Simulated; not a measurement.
A plane-wave DFT run (scalar-relativistic PAW potentials unless the input names others): input and command.

```yaml
crystal:
  lattice:
    - [0.0, 2.9754032865, 2.9754032865]
    - [2.9754032865, 0.0, 2.9754032865]
    - [2.9754032865, 2.9754032865, 0.0]
  atoms:
    - { symbol: Mg, position: [0.0, 0.0, 0.0] }
    - { symbol: Te, position: [0.5, 0.5, 0.5] }
basis:
  ecutwfc: 500
  ecutrho_ratio: 2
kpoints:
  mp_grid: { grid: [8, 8, 8] }
hamiltonian:
  xc: r2scan
scf:
  occupations: { method: gaussian, width: 0.02 }
  max_iter: 60
output:
  forces: true
  eigenvalues: true
  stress: true
```

```bash
dft run input.yaml --threads 1 --pin off --max-ram 2560MiB --backend cpu --events-out ev --progress --plain --runs-dir out
```

Abridged log:
```
Warning: basis.ecutrho_ratio = 2 (ecutrho = 1000 eV) is below the records' recommended 2000 eV
settings of this run that can trade accuracy for cost: basis.ecutrho_ratio < 4. Do not mix this run's numbers with those of runs without the same settings; the input reference describes each key
Pseudopotentials: kind: paw
Pseudopotential: Mg, paw, valence charge 10, recommended cutoff 500 eV (meta_gga)
Pseudopotential: Te, paw, valence charge 16, recommended cutoff 500 eV (meta_gga)
Functional definition: r2SCAN
Crystal: 2 atoms, lattice volume = 52.683 Å³
Basis set: ecut = 500 eV, 1363 PW (Γ), exchange–correlation on 120×120×120 points (64 copies of the dense FFT grid, shifted against one another)
Bands: 17, of which v1, the nominal top of the filled ones, is band 13 counted from 1 (12 counted from 0)
Symmetry: 48 space group operations
Space group: Fm-3m (ITA 225), of the structure as read, at distance tolerance 3.7e-5 Å
k-points: 29 of 512
Initial density: superposition of atomic densities (neutral atoms: chi_scale 0, normalization atom), corrected by the library's trained network
Initial wavefunctions: pseudopotential atomic-orbital guess
Functional: x = r2scan, c = r2scan; τ floored in thin density (d = 2e-4 eV/Å³)
SCF iter   1: F=—  HF=-8923.172710 eV  |F-HF|=—  |Δ(HF+E_count)|=         —  Δρ=5.25e-3  dr2=6.66e-3  dr2_τ=1.68e-3  ethr=1.77e-3  ⟨swp⟩=6.0  Hψ=2735  notcnv=0
SCF iter   2: F=—  HF=-8923.207240 eV  |F-HF|=—  |Δ(HF+E_count)|=   3.45e-2  Δρ=2.15e-3  dr2=2.40e-3  dr2_τ=4.48e-6  ethr=2.56e-5  ⟨swp⟩=3.0  Hψ=1310  notcnv=0
SCF iter   3: F=—  HF=-8923.207675 eV  |F-HF|=—  |Δ(HF+E_count)|=   4.35e-4  Δρ=5.61e-4  dr2=2.25e-4  dr2_τ=2.75e-6  ethr=9.21e-6  ⟨swp⟩=2.1  Hψ=729  notcnv=0
SCF iter   4: F=—  HF=-8923.207626 eV  |F-HF|=—  |Δ(HF+E_count)|=   4.83e-5  Δρ=1.81e-4  dr2=8.84e-6  dr2_τ=1.05e-7  ethr=8.65e-7  ⟨swp⟩=2.3  Hψ=742  notcnv=0
SCF iter   5: F=—  HF=-8923.207633 eV  |F-HF|=—  |Δ(HF+E_count)|=   7.02e-6  Δρ=3.53e-5  dr2=5.67e-7  dr2_τ=5.09e-9  ethr=3.40e-8  ⟨swp⟩=2.0  Hψ=609  notcnv=0
SCF iter   6: F=-8923.207634 eV  HF=-8923.207634 eV  |F-HF|=3.71e-9  |Δ(HF+E_count)|=   1.61e-7  Δρ=4.30e-6  dr2=2.01e-8  dr2_τ=8.98e-11  ethr=3.85e-10  ⟨swp⟩=7.0  Hψ=2455  notcnv=0
SCF 1 converged in 6 iterations: F = -8923.207634 eV  dr2 = 2.01e-8
SCF converged after 6 iterations
Free energy (F): -8923.207634 eV
Harris-Foulkes:  -8923.207634 eV  (|F-HF|=3.71e-9)
Internal energy: -8923.207634 eV  (E = F + TS)
E sigma→0 (E₀):  -8923.207634 eV
Fermi energy:    7.961826 eV
--- Forces (eV/Å), atoms counted from 1 ---
  atom   1  Mg     0.00000000     0.00000000     0.00000000
  atom   2  Te     0.00000000     0.00000000     0.00000000
--- Stress (GPa, compression-positive) ---
       -0.038407       0.000000       0.000000
        0.000000      -0.038407       0.000000
        0.000000       0.000000      -0.038407
  P = ⅓ Tr σ = -0.0384 GPa (-0.384 kbar)
settings of this run that can trade accuracy for cost: basis.ecutrho_ratio < 4. Do not mix this run's numbers with those of runs without the same settings; the input reference describes each key
```

One setting here is unusual or wrong in general: a density cutoff too low for products of the waves, which reach up to 4 times the waves' cutoff (basis.ecutrho_ratio: not typed → 2). For this cell it did little harm to the result: the run converged in 6 SCF iterations with an energy at zero smearing 0.04 meV/atom above the reference's, pressure -0.04 GPa, largest force 0.000 eV/Å, gap on the mesh 1.00 eV. A reference run on usual settings, whose relaxation ended at this geometry, converged, and the end of its own relaxation has pressure -0.04 GPa, largest force 0.000 eV/Å, gap on the mesh 1.00 eV.

The run took 6.4 s on 1 thread of Arm Neoverse V1, with other jobs on the host, peak memory 0.41 GiB.